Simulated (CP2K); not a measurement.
Runs of CP2K 2026.2 on TaF3. Symmetry: Pm-3m, No. 221, cubic system. The conventional cell has a = 3.901 Å, b = 3.901 Å, c = 3.901 Å, α = 90.00°, β = 90.00°, γ = 90.00°. Ta (site symmetry m-3m) is surrounded by 6 F at 1.95 Å. Around F (site symmetry 4/mmm) lie 2 Ta at 1.95 Å. 

| potentials or basis | gap on the mesh (eV) | pressure (GPa) |
| --- | --- | --- |
| GTH_POTENTIALS Ta GTH-PBE-q13, F GTH-PBE-q7; TZVP-MOLOPT-SR-GTH, TZVP-MOLOPT-GTH basis | none | 22.1 |
| GTH_POTENTIALS Ta GTH-PBE-q13, F GTH-PBE-q7; DZVP-MOLOPT-SR-GTH basis | none | 22.1 |
| POTENTIAL_UZH Ta GTH-PBE-q13, F GTH-PBE-q7; TZVP-MOLOPT-PBE-GTH basis | none | 22.1 |
| POTENTIAL_UZH Ta GTH-PBE-q13, F GTH-PBE-q7; ccGRB-D basis | none | (a) |
| POTENTIAL_UZH Ta GTH-PBE-q13, F GTH-PBE-q7; DZVP-MOLOPT-PBE-GTH basis | none | 22.2 |

Alike in all rows: task band structure; level PBE; no spin polarisation; cell as given; k mesh 7 × 7 × 7; smearing fermi-dirac 0.05 eV.

**Question.** Estimate the missing entries.

**Answer.** (a) 24.0.

Caveats: spin-orbit coupling is left out, which moves the levels of the heavy elements; the basis of atomic orbitals isn't converged, which shifts pressures, moduli and gaps.

A k mesh can miss the band edges, and the runs leave out spin-orbit coupling on Ta.

A gap of «none» marks a metal or a gap under the smearing width.

Run times: 5 timed runs behind this (PBE band structure; inputs of 4 atoms) needed 15 to 75 s of wall time each (median 28 s), on one thread of Arm Neoverse V2. Launch command: `OMP_NUM_THREADS=1 cp2k.psmp -i taf3_bands.inp -o taf3_bands.out`. The hosts were shared, so the times are rough.
